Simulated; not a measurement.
# BaO (Fm-3m): further runs

The runs below take BaO through single point, with PBE, HSE06, PBE0.

Everything below comes from runs of the program. Logs are shortened: lines on timing, memory, paths and dates and some standing lists are left out, and cuts for length are marked.

### Step 1. The crystal as given

The structure is cubic, space group Fm-3m (No. 225). The conventional cell has a = 5.500 Å, b = 5.500 Å, c = 5.500 Å, α = 90.00°, β = 90.00°, γ = 90.00°. Ba (site symmetry m-3m) is surrounded by 6 O at 2.75 Å. O (site symmetry m-3m) has 6 Ba at 2.75 Å as nearest neighbours.

### Step 2. Single point, PBE

File input.yaml:

```yaml
crystal:
  lattice:
    - [0.0, 2.75, 2.75]
    - [2.75, 0.0, 2.75]
    - [2.75, 2.75, 0.0]
  atoms:
    - { symbol: Ba, position: [0.0, 0.0, 0.0] }
    - { symbol: O, position: [0.5, 0.5, 0.5] }
kpoints:
  mp_grid: { grid: [6, 6, 6] }
scf:
  occupations: { method: fermi_dirac, width: 0.05 }
hamiltonian:
  xc: pbe
  pseudopotentials: { kind: all_electron, datasets: crystal }
output:
  forces: true
  stress: true
  eigenvalues: true
```

Potentials or basis: all-electron PAW datasets made for the crystal.

On the command line:

```sh
$ dft run input.yaml --threads 1 --pin off --max-ram 3072MiB --backend cpu --events-out ev --progress --plain --runs-dir out
```

The log of the run:

```text
Warning: RAYON_NUM_THREADS=1 ignored (pool sized by the plan → 1); use --threads N
hamiltonian.pseudopotentials.datasets: crystal makes datasets for this crystal and solves the spheres of its atoms anew in each pass: cutoff 320.0 eV, the density's 1280.0 eV; for an error of 0.50 meV an atom under PBE, 1.0 meV for the cell; an energy difference from a run of another recipe may be off by several times the error for the cell, under r2SCAN by more, where some 0.1 meV an atom stays at smaller errors; O in spheres of 1.371 Å, 6 of its electrons in bands; Ba in spheres of 1.376 Å, 10 of its electrons in bands
Engine: dft, x86_64-unknown-linux-gnu
Pseudopotentials: kind: all_electron
Pseudopotential: Ba, paw, valence charge 10, recommended cutoff 320 eV (normal), crystal/all_electron/pbe/scalar/gaussian/Ba, Koelling and Harmon's equation, gaussian nucleus
Pseudopotential: O, paw, valence charge 6, recommended cutoff 320 eV (normal), crystal/all_electron/pbe/scalar/gaussian/O, Koelling and Harmon's equation, gaussian nucleus
Functional definition: PBE
  parameter kappa = 0.804
  parameter beta = 0.06672455060314922
  exchange = pbe_x(kappa = kappa, mu = beta*pi^2/3)
  correlation = pbe_c(beta = beta)
Crystal: 2 atoms, lattice volume = 41.594 Å³
Basis set: ecut = 320 eV, 537 PW (Γ), exchange–correlation on 48×48×48 points (8 copies of the dense FFT grid, shifted against one another)
Bands: 12, of which v1, the nominal top of the filled ones, is band 8 counted from 1 (7 counted from 0)
Symmetry: 48 space group operations
Space group: Fm-3m (ITA 225), of the structure as read, at distance tolerance 3.5e-5 Å
k-points: 16 of 216
Non-local potential: Ba, projectors of the file, l = 0: 2, l = 1: 2, l = 2: 2, l = 3: 2
Non-local potential: O, projectors of the file, l = 0: 2, l = 1: 2
PAW form: soft (Blöchl's): semilocal exchange-correlation on the pseudo side does not see the compensation charge
PAW one-centre angular grid: Ba, 194 points (default); XC on its mesh's 1851 points in the sphere
PAW one-centre angular grid: O, 110 points (default); XC on its mesh's 2049 points in the sphere
Initial density: superposition of atomic densities (neutral atoms: chi_scale 0, normalization atom)
Initial wavefunctions: pseudopotential atomic-orbital guess
Functional: x = pbe(κ = 0.804, μ = 0.2195149727645171), c = pbe(β = 0.06672455060314922)
iter 1 solved again at ethr=5.60e-2 eV; its pass at ethr=1.00e-1 eV (dr2=8.96e0 eV) is discarded
SCF iter   1: F=—  HF=-223425.813545 eV  |F-HF|=—  |Δ(HF+E_count)|=         —  Δρ=1.21e-1  dr2=9.01e0  ethr=5.60e-2  ⟨swp⟩=2.5  Hψ=1102  notcnv=0
preconditioner: auto → none  [insulator: Δε(μ)=5.090 eV  Ē_g=16.764 eV  σ=0.050 eV  W_gap=1.00  n_scr=14 (ndim 8)  ℏωp=23.0 eV  f_vac=0.000  D(μ)=0.00/eV (n_scr^D=0)  ε∞_Penn≈2.9]
SCF iter   2: F=—  HF=-223425.596179 eV  |F-HF|=—  |Δ(HF+E_count)|=   2.17e-1  Δρ=1.43e-1  dr2=1.00e1  ethr=5.60e-2  ⟨swp⟩=4.6  Hψ=581  notcnv=0  defer=2
iter 3 solved again at ethr=1.56e-3 eV; its pass at ethr=5.60e-2 eV (dr2=2.49e-1 eV) is discarded
SCF iter   3: F=—  HF=-223423.219295 eV  |F-HF|=—  |Δ(HF+E_count)|=    2.38e0  Δρ=1.84e-2  dr2=2.59e-1  ethr=1.56e-3  ⟨swp⟩=3.9  Hψ=918  notcnv=0  defer=3
SCF iter   4: F=—  HF=-223423.428941 eV  |F-HF|=—  |Δ(HF+E_count)|=   2.10e-1  Δρ=3.91e-2  dr2=9.24e-1  ethr=1.56e-3  ⟨swp⟩=4.7  Hψ=619  notcnv=0  defer=3  recentre
SCF iter   5: F=—  HF=-223423.213276 eV  |F-HF|=—  |Δ(HF+E_count)|=   2.16e-1  Δρ=6.08e-3  dr2=1.02e-2  ethr=1.56e-3  ⟨swp⟩=4.2  Hψ=573  notcnv=0  defer=1
SCF iter   6: F=—  HF=-223423.222814 eV  |F-HF|=—  |Δ(HF+E_count)|=   9.54e-3  Δρ=5.27e-3  dr2=1.39e-2  ethr=6.36e-5  ⟨swp⟩=3.4  Hψ=553  notcnv=0  defer=2
SCF iter   7: F=—  HF=-223423.220419 eV  |F-HF|=—  |Δ(HF+E_count)|=   2.39e-3  Δρ=2.58e-3  dr2=4.28e-3  ethr=6.36e-5  ⟨swp⟩=2.2  Hψ=367  notcnv=0  defer=1
SCF iter   8: F=—  HF=-223423.219912 eV  |F-HF|=—  |Δ(HF+E_count)|=   5.07e-4  Δρ=1.67e-4  dr2=8.35e-6  ethr=2.67e-5  ⟨swp⟩=3.6  Hψ=388  notcnv=0  defer=1
SCF iter   9: F=—  HF=-223423.219940 eV  |F-HF|=—  |Δ(HF+E_count)|=   2.75e-5  Δρ=1.23e-4  dr2=6.01e-6  ethr=5.22e-8  ⟨swp⟩=4.8  Hψ=686  notcnv=0  defer=1
SCF iter  10: F=—  HF=-223423.219939 eV  |F-HF|=—  |Δ(HF+E_count)|=   1.00e-6  Δρ=9.14e-5  dr2=5.75e-6  ethr=3.75e-8  ⟨swp⟩=3.0  Hψ=372  notcnv=0  defer=1
SCF iter  11: F=—  HF=-223423.219937 eV  |F-HF|=—  |Δ(HF+E_count)|=   1.20e-6  Δρ=2.20e-5  dr2=2.21e-7  ethr=3.59e-8  ⟨swp⟩=3.4  Hψ=373  notcnv=0  defer=1
SCF iter  12: F=-223423.219937 eV  HF=-223423.219937 eV  |F-HF|=2.73e-8  |Δ(HF+E_count)|=   4.25e-8  Δρ=8.41e-6  dr2=3.25e-8  ethr=1.38e-9  ⟨swp⟩=3.2  Hψ=402  notcnv=0  defer=1
SCF 1 converged in 12 iterations: F = -223423.219937 eV  dr2 = 3.25e-8
  Residual-converged pass: ⟨swp⟩=5.1  Hψ=650  notcnv=0  max |occ|·‖R‖ = 4.4e-6 eV (tolerance 5.3e-6 eV)  dr2=3.18e-8  dr2_onsite=1.92e-8  max |Δocc| = 1.4e-15
SCF converged after 12 iterations
Free energy (F): -223423.219937 eV
Harris-Foulkes:  -223423.219937 eV  (|F-HF|=2.73e-8)
Internal energy: -223423.219937 eV  (E = F + TS)
E sigma→0 (E₀):  -223423.219937 eV
Past the cutoff: the bands carry plane waves up to 1.75 times it, of which those up to 1.5 times it add -0.000087 eV an atom, each by itself; the spheres take 0.000045 eV an atom off the energy for waves past 1.75 times it
By the cutoff:   a pressure is off by up to 0.004 GPa (1.2 times the spheres' own share and the shells' term, over an atom's volume, and 0.004 GPa: a bound that held against runs at twice the plane waves)
Past the cutoffs: a stress includes 0.0008 GPa for waves and charges beyond them, in addition to the slope of what the spheres take
In the spheres:  the bands' charges fall short by 2.0e-6 e at most (sound up to 1e-3)
Fermi energy:    12.677140 eV
--- Per-component energies (eV) ---
  E_band       = 34.366083
  E_kinetic    = 272.708414
  E_local      = -290.999437  (includes V_loc(G=0)·N_el)
  E_nonlocal   = -85.513907
  E_hartree    = 179.423358
  E_xc         = -170.078566
  E_vxc        = -213.494755  (∫ρ·V_xc dr)
  E_paw        = -223857.964657  (= ΣΔE_a)
  E_vpaw       = -1523.820995  (= ΣTr[D̂ρ^β])
  E_ewald      = -987.434990
  E_smearing   = -0.000000  (= −TS)
  E_closure    = 1516.639848  (closes the sum)
  Σ components = -223423.219937   (vs F -223423.219937, Δ=0.00e0)
  The terms above E_closure are by the made datasets' own strengths, without shells solved beside the bands.
--- Forces (eV/Å), atoms counted from 1 ---
  atom   1  Ba    -0.00000000     0.00000000    -0.00000000
  atom   2  O      0.00000000     0.00000000    -0.00000000
  max |Σ_I F_I| component: 2.83e-30 eV/Å
--- Stress (GPa, compression-positive) ---
        3.028269       0.000000       0.000000
        0.000000       3.028269      -0.000000
        0.000000       0.000000       3.028269
  P = ⅓ Tr σ = 3.0283 GPa (30.283 kbar)
--- Band table (eV; the first three rows and the last of 16) ---
  k-point 0: bands = ["-14.1349", "-3.3956", "1.3908", "1.3908", "1.3908", "11.1723", "11.1723", "11.1723", "15.3741", "16.4163"]
  k-point 1: bands = ["-14.0669", "-3.5894", "1.3234", "1.3588", "1.3588", "10.6722", "10.8657", "10.8657", "16.0480", "16.5399"]
  k-point 2: bands = ["-13.9251", "-3.9792", "1.2012", "1.2967", "1.2967", "9.9323", "10.3427", "10.3427", "16.2546", "18.0635"]
  k-point 15: bands = ["-13.7723", "-3.7565", "0.0305", "0.5037", "1.1760", "10.5228", "11.3930", "11.5548", "14.9074", "17.7361"]
```

Wall time 3.3 s (1 thread of AMD EPYC 7R43 (Zen 3), shared host); peak memory 0.46 GiB.

Results:

* Free energy: -223423.2199 eV
* Pressure: 3.0 GPa
* Band gap on the k mesh: 1.97 eV, direct

Caveat: spin-orbit coupling is left out, which moves the levels of the heavy elements.

### Step 3. Single point, HSE06

Changes to input.yaml since step 2:

```diff
@@ -13,3 +13,3 @@
 hamiltonian:
-  xc: pbe
+  xc: hse06
   pseudopotentials: { kind: all_electron, datasets: crystal }
@@ -18,2 +18 @@
   stress: true
-  eigenvalues: true
```

Potentials or basis: all-electron PAW datasets made for the crystal.

On the command line:

```sh
$ dft run input.yaml --threads 1 --pin off --max-ram 3072MiB --backend cpu --events-out ev --progress --plain --runs-dir out
```

The log of the run:

```text
Warning: RAYON_NUM_THREADS=1 ignored (pool sized by the plan → 1); use --threads N
hamiltonian.pseudopotentials.datasets: crystal makes datasets for this crystal and solves the spheres of its atoms anew in each pass: cutoff 360.0 eV, the density's 1440.0 eV;, for an error of 0.50 meV an atom under PBE, 1.0 meV for the cell; an energy difference from a run of another recipe may be off by several times the error for the cell, under r2SCAN by more, where some 0.1 meV an atom stays at smaller errors; O in spheres of 1.371 Å, 6 of its electrons in bands; Ba in spheres of 1.376 Å, 10 of its electrons in bands
Engine: dft, x86_64-unknown-linux-gnu
Pseudopotentials: kind: all_electron
Pseudopotential: Ba, paw, valence charge 10, recommended cutoff 360 eV (normal), crystal/all_electron/pbe/scalar/gaussian/Ba, Koelling and Harmon's equation, gaussian nucleus
Pseudopotential: O, paw, valence charge 6, recommended cutoff 360 eV (normal), crystal/all_electron/pbe/scalar/gaussian/O, Koelling and Harmon's equation, gaussian nucleus
Functional definition: HSE06
  parameter a = 0.25
  parameter omega = 0.11/bohr
  exchange = pbe_x - a*pbe_x_sr(omega) + a*exact_x_sr(omega)
  correlation = pbe_c
Crystal: 2 atoms, lattice volume = 41.594 Å³
Basis set: ecut = 360 eV, 645 PW (Γ), exchange–correlation on 50×50×50 points (8 copies of the dense FFT grid, shifted against one another)
Bands: 12, of which v1, the nominal top of the filled ones, is band 8 counted from 1 (7 counted from 0)
Symmetry: 48 space group operations
Space group: Fm-3m (ITA 225), of the structure as read, at distance tolerance 3.5e-5 Å
k-points: 16 of 216
Non-local potential: Ba, projectors of the file, l = 0: 2, l = 1: 2, l = 2: 2, l = 3: 2
Non-local potential: O, projectors of the file, l = 0: 2, l = 1: 2
PAW form: soft (Blöchl's): semilocal exchange-correlation on the pseudo side does not see the compensation charge
PAW one-centre angular grid: Ba, 194 points (default); XC on its mesh's 1851 points in the sphere
PAW one-centre angular grid: O, 110 points (default); XC on its mesh's 2049 points in the sphere
Initial density: superposition of atomic densities (neutral atoms: chi_scale 0, normalization atom)
Initial wavefunctions: pseudopotential atomic-orbital guess
[... 30 lines left out ...]
Past the cutoffs: a stress includes 0.0005 GPa for waves and charges beyond them, in addition to the slope of what the spheres take
In the spheres:  the bands' charges fall short by 4.9e-6 e at most (sound up to 1e-3)
Fermi energy:    12.363174 eV
--- Per-component energies (eV) ---
  E_band       = 10.158101
  E_kinetic    = 273.472896
  E_local      = -292.156283  (includes V_loc(G=0)·N_el)
  E_nonlocal   = -86.717899
  E_hartree    = 181.275431
  E_xc         = -137.525300
  E_vxc        = -170.844286  (∫ρ·V_xc dr)
  E_exx        = -38.351932  (= α·E_x^exact, valence–valence)
  E_paw        = -223816.261882  (= ΣΔE_a)
  E_vpaw       = -1481.743943  (= ΣTr[D̂ρ^β])
  E_ewald      = -987.434990
  E_smearing   = -0.000000  (= −TS)
  E_closure    = 1482.298157  (closes the sum)
  Σ components = -223421.401803   (vs F -223421.401803, Δ=0.00e0)
  The terms above E_closure are by the made datasets' own strengths, without shells solved beside the bands.
--- Forces (eV/Å), atoms counted from 1 ---
  atom   1  Ba    -0.00000000     0.00000000    -0.00000000
  atom   2  O     -0.00000000     0.00000000    -0.00000000
  max |Σ_I F_I| component: 1.71e-16 eV/Å
--- Stress (GPa, compression-positive) ---
        1.342072       0.000000       0.000000
        0.000000       1.342072      -0.000000
        0.000000      -0.000000       1.342072
  P = ⅓ Tr σ = 1.3421 GPa (13.421 kbar)
--- Band table (eV; the first three rows and the last of 16) ---
  k-point 0: bands = ["-16.5904", "-5.8516", "0.0389", "0.0389", "0.0389", "10.1728", "10.1728", "10.1728", "15.7655"]
  k-point 1: bands = ["-16.5140", "-6.0406", "-0.0417", "0.0092", "0.0092", "9.6738", "9.8488", "9.8488", "16.5045"]
  k-point 2: bands = ["-16.3545", "-6.4240", "-0.1909", "-0.0483", "-0.0483", "8.9019", "9.2864", "9.2864", "16.7232"]
  k-point 15: bands = ["-16.1852", "-6.2320", "-1.4303", "-0.9191", "-0.1992", "9.4787", "10.4331", "10.5992", "15.2924"]
```

It took 1.9 min on 1 thread of AMD EPYC 7R43 (Zen 3), shared host; peak memory 0.99 GiB.

What came out:

| Quantity | Value |
| --- | --- |
| Free energy | -223421.4018 eV |
| Pressure | 1.3 GPa |
| Band gap on the k mesh | 3.24 eV, direct |

Levels at points of the mesh, in eV from the valence-band top:
| k point | band 4 | band 5 | band 6 | band 7 | band 8 | band 9 |
| --- | --- | --- | --- | --- | --- | --- |
| (0.00, 0.00, 0.00) | -10.70 | -10.70 | -0.56 | -0.56 | -0.56 | 5.03 |
| (0.00, 0.00, -0.50) | -10.81 | -10.81 | -2.16 | -1.70 | -1.70 | 6.42 |
| (0.00, -0.50, -0.50) | -11.38 | -11.38 | -0.28 | -0.28 | 0.00 | 3.24 |

Caveat: spin-orbit coupling is left out, which moves the levels of the heavy elements. A k mesh can miss the band edges.

### Step 4. Single point, PBE0

Changes to input.yaml since step 3:

```diff
@@ -13,3 +13,3 @@
 hamiltonian:
-  xc: hse06
+  xc: pbe0
   pseudopotentials: { kind: all_electron, datasets: crystal }
```

On the command line:

```sh
$ dft run input.yaml --threads 1 --pin off --max-ram 3072MiB --backend cpu --events-out ev --progress --plain --runs-dir out
```

Wall time 2 min (1 thread of AMD EPYC 7R43 (Zen 3), shared host); peak memory 0.95 GiB.

The run converged. Its results:

* Free energy: -223420.4632 eV
* Pressure: 1.3 GPa
* Band gap on the k mesh: 3.97 eV, direct

Levels at points of the mesh, in eV from the valence-band top:
| k point | band 6 | band 7 | band 8 | band 9 |
| --- | --- | --- | --- | --- |
| (0.00, 0.00, 0.00) | -0.56 | -0.56 | -0.56 | 5.74 |
| (0.00, 0.00, -0.50) | -2.20 | -1.72 | -1.72 | 7.18 |
| (0.00, -0.50, -0.50) | -0.28 | -0.28 | 0.00 | 3.97 |

Caveat: spin-orbit coupling is left out, which moves the levels of the heavy elements.

### Step 5. The runs side by side

```tsv
level	cutoff (eV)	gap on the mesh (eV)	pressure (GPa)
PBE	320	1.97	3.0
HSE06	360	3.24	1.3
PBE0	360	3.97	1.3
```

Alike in all rows: task single point; potentials or basis all-electron PAW datasets made for the crystal; no spin polarisation; cell as given; k mesh 6 × 6 × 6; smearing fermi-dirac 0.05 eV.

On the cell as given the gap runs from 1.97 eV (PBE) to 3.97 eV (PBE0). The pressure there spans 1.3 GPa (PBE0) to 3.0 GPa (PBE); a positive pressure means that this level wants a larger cell, a negative one a smaller.

Caveats: spin-orbit coupling is left out, which moves the levels of the heavy elements.

Compare energies only between runs with the same functional and basis.
